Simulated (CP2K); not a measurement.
The system is AlPt3.

```
CELL_PARAMETERS angstrom
3.88993 0.00000 0.00000
0.00000 3.88993 0.00000
0.00000 0.00000 3.88993
ATOMIC_POSITIONS crystal
Pt 0.50000 0.00000 0.50000
Pt 0.50000 0.50000 0.00000
Pt 0.00000 0.50000 0.50000
Al 0.00000 0.00000 0.00000
```

The cell comes from a database or a generator and needn't be the stable form of this composition.

Base run:

- Program: CP2K 2026.2
- Functional: LDA
- Potentials or basis: POTENTIAL_UZH Pt GTH-PBE-q18, Al GTH-PBE-q3; TZVP-MOLOPT-PBE-GTH basis
- Density cutoff: 9184 eV
- k mesh: 7 × 7 × 7
- Occupations: fermi-dirac, width 0.05 eV
- Spin: no spin polarisation

Its results: band gap on the k mesh none (metal or under the smearing width); pressure -5.7 GPa.

Question: After a change of settings the same cell gave: band gap on the k mesh none (metal or under the smearing width); pressure 8.6 GPa. Which change was it?
A. functional from LDA to PBEsol
B. functional from LDA to r2SCAN
C. functional from LDA to BEEF-vdW
D. functional from LDA to BLYP

Answer: C.

Caveats: the potentials were made for another functional, which shifts forces and pressure; the basis of atomic orbitals isn't converged, which shifts pressures, moduli and gaps.

Runs at the PBE level aren't shown here.

Run times: 6 timed runs behind this (inputs of 4 atoms) took 66 s to 2.6 min of wall time each (median 70 s), on one thread of Arm Neoverse V2. Launch command: `OMP_NUM_THREADS=1 cp2k.psmp -i alpt3_charges.inp -o alpt3_charges.out`. The hosts were shared with other jobs, which can slow a run.
